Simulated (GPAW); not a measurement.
# Ti3AlC2 (P6_3/mmc) in GPAW: reference runs

How does Ti3AlC2 come out in PBEsol? The cell is run as given.

Program: GPAW 26.7.0. These are calculated values, not measurements. Logs are shortened: lines on timing, memory, paths and dates and some standing lists are left out, and cuts for length are marked. The log counts tension as positive stress, the text compression.

### 1 The crystal as given

Symmetry: P6_3/mmc, No. 194, hexagonal system. The conventional cell has a = 3.072 Å, b = 3.072 Å, c = 18.730 Å, α = 90.00°, β = 90.00°, γ = 120.00°. Ti (site symmetry 3m) has 3 C at 2.09 Å as nearest neighbours. Ti (site symmetry -3m) is surrounded by 6 C at 2.21 Å. Al (site symmetry -6m2) has 6 Ti at 2.88 Å and 6 Al at 3.07 Å as nearest neighbours. C (site symmetry 3m) has 6 Ti at 2.09 to 2.21 Å as nearest neighbours.

### 2 Single point, PBEsol

run.py reads:

```python
from ase import Atoms
from ase.dft.bandgap import bandgap
from ase.io import write
from ase.units import GPa
from gpaw import GPAW, PW, setup_paths

setup_paths.insert(0, '.')

atoms = Atoms(['Ti', 'Ti', 'Ti', 'Ti', 'Ti', 'Ti', 'Al', 'Al', 'C', 'C', 'C', 'C'],
              cell=[[3.072, 0.0, 0.0],
                    [-1.536, 2.6604300404, 0.0],
                    [0.0, 0.0, 18.73]],
              scaled_positions=[[0.6666666667, 0.3333333333, 0.871],
                                [0.3333333333, 0.6666666667, 0.371],
                                [0.6666666667, 0.3333333333, 0.629],
                                [0.3333333333, 0.6666666667, 0.129],
                                [0.0, 0.0, 0.5],
                                [0.0, 0.0, 0.0],
                                [0.0, 0.0, 0.75],
                                [0.0, 0.0, 0.25],
                                [0.6666666667, 0.3333333333, 0.4299],
                                [0.3333333333, 0.6666666667, 0.9299],
                                [0.6666666667, 0.3333333333, 0.0701],
                                [0.3333333333, 0.6666666667, 0.5701]],
              pbc=True)

calc = GPAW(mode=PW(800),
            xc='PBEsol',
            kpts={'size': (10, 10, 2), 'gamma': True},
            occupations={'name': 'fermi-dirac', 'width': 0.05},
            nbands=84,
            convergence={'density': 1e-05, 'energy': 1e-05},
            maxiter=150,
            txt='gpaw.txt')
atoms.calc = calc
energy = atoms.get_potential_energy()
forces = atoms.get_forces()
stress = atoms.get_stress()
calc.write('gs.gpw')
write('result.traj', atoms)
print(f'Energy: {energy:.6f} eV')
print('Forces (eV/A):')
print(forces.round(4))
print('Stress (GPa):', (stress / GPa).round(3))
print('Fermi level:', round(calc.get_fermi_level(), 4), 'eV')
print(f'Gap: {bandgap(calc)[0]:.4f} eV, direct: {bandgap(calc, direct=True)[0]:.4f} eV')
```

Potentials or basis: PAW data sets generated in the run's folder for this functional, pw.

Started as:

```bash
gpaw-setup -f PBEsol Al C Ti
OMP_NUM_THREADS=1 python run.py
```

gpaw.txt:

```text
__  _  _
 | _ |_)|_||  |
 |__||  | ||/\| - 26.7.0

Input parameters:
  mode=PW(ecut=800.0),
  convergence={'density': 1e-05, 'energy': 1e-05},
  kpts=MonkhorstPack(size=(10, 10, 2), gamma=True),
  maxiter=150,
  nbands=84,
  occupations=Occupations(name='fermi-dirac', width=0.05),
  xc=XC(name='PBEsol')

Diagonalizing LCAO Hamiltonian
Converting LCAO to pw mode

         C

            Ti

       Al

            Ti
         C

       Ti
            C
         Ti

       Al
         Ti

            C

       Ti

Atoms  # Å, Bohr magnetons
|    | symbol |         x |        y |         z |    initial magnetic moments |
|----|--------|-----------|----------|-----------|-----------------------------|
|  0 |     Ti |  1.536000 | 0.886810 | 16.313830 | ( 0.0000,  0.0000,  0.0000) |
|  1 |     Ti | -0.000000 | 1.773620 |  6.948830 | ( 0.0000,  0.0000,  0.0000) |
|  2 |     Ti |  1.536000 | 0.886810 | 11.781170 | ( 0.0000,  0.0000,  0.0000) |
|  3 |     Ti | -0.000000 | 1.773620 |  2.416170 | ( 0.0000,  0.0000,  0.0000) |
|  4 |     Ti |  0.000000 | 0.000000 |  9.365000 | ( 0.0000,  0.0000,  0.0000) |
|  5 |     Ti |  0.000000 | 0.000000 |  0.000000 | ( 0.0000,  0.0000,  0.0000) |
|  6 |     Al |  0.000000 | 0.000000 | 14.047500 | ( 0.0000,  0.0000,  0.0000) |
|  7 |     Al |  0.000000 | 0.000000 |  4.682500 | ( 0.0000,  0.0000,  0.0000) |
|  8 |      C |  1.536000 | 0.886810 |  8.052027 | ( 0.0000,  0.0000,  0.0000) |
|  9 |      C | -0.000000 | 1.773620 | 17.417027 | ( 0.0000,  0.0000,  0.0000) |
| 10 |      C |  1.536000 | 0.886810 |  1.312973 | ( 0.0000,  0.0000,  0.0000) |
| 11 |      C | -0.000000 | 1.773620 | 10.677973 | ( 0.0000,  0.0000,  0.0000) |

Unit cell  # Å
| periodic |         x |        y |         z |   lengths |     angles |
|----------|-----------|----------|-----------|-----------|------------|
|      yes |  3.072000 | 0.000000 |  0.000000 |  3.072000 |  90.000000 |
|      yes | -1.536000 | 2.660430 |  0.000000 |  3.072000 |  90.000000 |
|      yes |  0.000000 | 0.000000 | 18.730000 | 18.730000 | 120.000000 |

Number of symmetries: 12
Symmetry operations  # r_c * U_cc + t_c -> r_c
|    | kind |            matrix            |
|----|------|------------------------------|
|  0 |  σ   |  1, 1, 0,  0,-1, 0,  0, 0, 1 |
|  1 |  S6  |  1, 1, 0, -1, 0, 0,  0, 0,-1 |
|  2 |  E   |  1, 0, 0,  0, 1, 0,  0, 0, 1 |
|  3 |  C2  |  1, 0, 0, -1,-1, 0,  0, 0,-1 |
|  4 |  C2  |  0, 1, 0,  1, 0, 0,  0, 0,-1 |
|  5 |  C3  |  0, 1, 0, -1,-1, 0,  0, 0, 1 |
|  6 |  S6  |  0,-1, 0,  1, 1, 0,  0, 0,-1 |
|  7 |  σ   |  0,-1, 0, -1, 0, 0,  0, 0, 1 |
|  8 |  σ   | -1, 0, 0,  1, 1, 0,  0, 0, 1 |
|  9 |  i   | -1, 0, 0,  0,-1, 0,  0, 0,-1 |
| 10 |  C3  | -1,-1, 0,  1, 0, 0,  0, 0, 1 |
| 11 |  C2  | -1,-1, 0,  0, 1, 0,  0, 0,-1 |

BZ-sampling:
  Number of BZ points: 200
  Number of IBZ points: 28

  Monkhorst-Pack size: [10, 10, 2]
  Monkhorst-Pack shift: [0.05, 0.05, 0.25]

K-points  # in reciprocal-cell coordinates
|     |                                coordinates |     weight |
|-----|--------------------------------------------|------------|
[... 79 lines left out ...]
    |   3p |  1.000 |      -2.689 |    1.085 |
    |    s |        |      19.497 |    1.085 |
    |    p |        |      24.522 |    1.085 |
    |    d |        |       0.000 |    1.085 |

    Using partial waves for Al as LCAO basis

  C:
    name:    Carbon
    Z:       6.0
    valence: 4
    core:    2
    charge:  0.0  # [|e|]
    compensation charges:
      type: gauss
      rc: 0.20  # [Å]
      lmax: 2
    cutoffs:
      filter: 1.14  # [Å]
      core: 1.14  # [Å]
    projectors
    | kind |    occ | energy [eV] | rcut [Å] |
    |------|--------|-------------|----------|
    |   2s |  2.000 |     -13.648 |    0.635 |
    |   2p |  2.000 |      -5.232 |    0.635 |
    |    s |        |      13.563 |    0.635 |
    |    p |        |      21.979 |    0.635 |
    |    d |        |       0.000 |    0.635 |

    Using partial waves for C as LCAO basis

Reference energy: -156458.589201  # eV

eigensolver:
  PPCG
  Converge bands: occupied
  niter=2

density mixing:
  MSR1-Mixer
  Pratt-step length: 0.05
  Maximum mixing coefficient: 0.75
  Old densities: 10
  SVD Regularization: 0.005
  Good broyden scale: 1.0
  Trust region scale: 1.0
  Backstep threshold: 4.0
  History deletion threshold: 6.0
  Fourier metric: weight=20.0, sigma=0.015

occupation numbers:
  Fermi-Dirac:
    width: 0.0500  # eV

poisson solver:
  ecut: 6400.0  # eV

xc functional:
  name: PBEsol with 2 nearest neighbor stencil

convergence criteria:
- Maximum integral of absolute [dens]ity change: 1e-05 electrons / valence electron
- Maximum [total energy] change in last 3 cyles: 1e-05 eV / valence electron
- Maximum integral of absolute [eigenst]ate change: 4e-08 eV^2 / valence electron
maximum number of iterations: 150

SCF iterations
|iter     | |      energy | eigst |  dens |
|---------|-|-------------|-------|-------|
|iter:   1| | -110.515317 | +0.26 |       |
|iter:   2| | -106.562453 | -1.24 | -0.90 |
|iter:   3| | -102.838233 | -0.31 | -0.98 |
|iter:   4| | -100.332933 | -1.23 | -1.14 |
|iter:   5| |  -99.854292 | -2.19 | -1.46 |
|iter:   6| | -100.798485 | -2.58 | -1.68 |
|iter:   7| |  -99.791350 | -2.42 | -1.45 |
|iter:   8| |  -99.791964 | -2.93 | -2.01 |
|iter:   9| |  -99.787413 | -3.52 | -2.39 |
|iter:  10| |  -99.780351 | -4.03 | -2.57 |
|iter:  11| |  -99.780122 | -4.75 | -3.09 |
|iter:  12| |  -99.780145c| -5.12 | -3.41 |
|iter:  13| |  -99.780133c| -6.31 | -3.93 |
|iter:  14| |  -99.780130c| -7.12 | -4.43 |
|iter:  15| |  -99.780130c| -7.73c| -5.16c|

Converged in 15 steps
Energy contributions relative to reference atoms: (reference = -156458.589201)

Energy contributions:
  Kinetic:          76.451361
  Coulomb:         -81.014611
  Zero:              0.444109
  External:          0.000000
  Xc:              -95.647588
  Entropy:          -0.026802
  Spinorbit:         0.000000
  ----------------------------
  Free energy:     -99.793530
  Extrapolated:    -99.780130

dipole moment: (-15.122842, -26.193531, -60.004582)  # |e|*Ang

Fermi level: 8.502
Eigenvalues  # (at kpt = [0.000, 0.000, 0.000])
| band index |      eig [eV] | occ [0-2] |
|------------|---------------|-----------|
|          0 |       -47.865 |     2.000 |
|        ... |               |           |
|         36 |         5.986 |     2.000 |
|         37 |         5.986 |     2.000 |
|         38 |         6.755 |     2.000 |
|         39 |         7.159 |     2.000 |
|         40 |         7.159 |     2.000 |
|         41 |         7.164 |     2.000 |
[... 8 lines left out ...]
|         50 |        10.227 |     0.000 |
|         51 |        10.227 |     0.000 |
|        ... |               |           |
|         83 |        19.632 |     0.000 |

No gap
No difference between direct/indirect transitions

Forces  # eV/Ang
|        x |        y |        z |
|----------|----------|----------|
| -0.00000 |  0.00000 |  0.75736 |  # Ti   0
|  0.00000 | -0.00000 |  0.75734 |  # Ti   1
|  0.00000 |  0.00000 | -0.75734 |  # Ti   2
| -0.00000 | -0.00000 | -0.75736 |  # Ti   3
|  0.00000 |  0.00000 |  0.00000 |  # Ti   4
|  0.00000 |  0.00000 |  0.00000 |  # Ti   5
|  0.00000 | -0.00000 |  0.00003 |  # Al   6
|  0.00000 |  0.00000 | -0.00003 |  # Al   7
| -0.00000 |  0.00000 | -0.03777 |  # C    8
| -0.00000 | -0.00000 | -0.03777 |  # C    9
| -0.00000 |  0.00000 |  0.03777 |  # C   10
| -0.00000 | -0.00000 |  0.03777 |  # C   11

Stress tensor  # eV/Ang^3
|        x |        y |        z |
|----------|----------|----------|
| 0.029552 | 0.000000 | 0.000000 |
| 0.000000 | 0.029552 | 0.000000 |
| 0.000000 | 0.000000 | 0.048360 |

# Writing to gs.gpw (mode='')
```

Wall time 11 min (1 thread of Arm Neoverse V1, shared host); peak memory 0.64 GiB.

Results:

- Free energy: -99.7935 eV
- Pressure: -5.7 GPa
- Largest force: 0.757 eV/Å
- Band gap on the k mesh: none (metal or under the smearing width)

Forces on the atoms (eV/Å):
```
Ti   0.000  0.000  0.757
Ti   0.000  0.000  0.757
Ti   0.000  0.000 -0.757
Ti   0.000  0.000 -0.757
Ti   0.000  0.000  0.000
Ti   0.000  0.000  0.000
Al   0.000  0.000  0.000
Al   0.000  0.000  0.000
C    0.000  0.000 -0.038
C    0.000  0.000 -0.038
C    0.000  0.000  0.038
C    0.000  0.000  0.038
```

Levels at points of the mesh, in eV from the Fermi level:
| k point | band 45 | band 46 | band 47 | band 48 | band 49 | band 50 | band 51 | band 52 |
| --- | --- | --- | --- | --- | --- | --- | --- | --- |
| (0.00, 0.00, 0.00) | 0.47 | 0.62 | 0.76 | 0.76 | 0.77 | 0.77 | 1.73 | 1.73 |
| (0.00, 0.00, 0.50) | 0.55 | 0.55 | 0.77 | 0.77 | 0.77 | 0.77 | 1.74 | 1.74 |
| (0.50, 0.50, 0.00) | -1.47 | -1.45 | -0.77 | -0.77 | 1.51 | 1.73 | 1.86 | 2.33 |
| (0.50, 0.50, 0.50) | -1.45 | -1.45 | -0.77 | -0.77 | 1.57 | 1.57 | 2.15 | 2.15 |
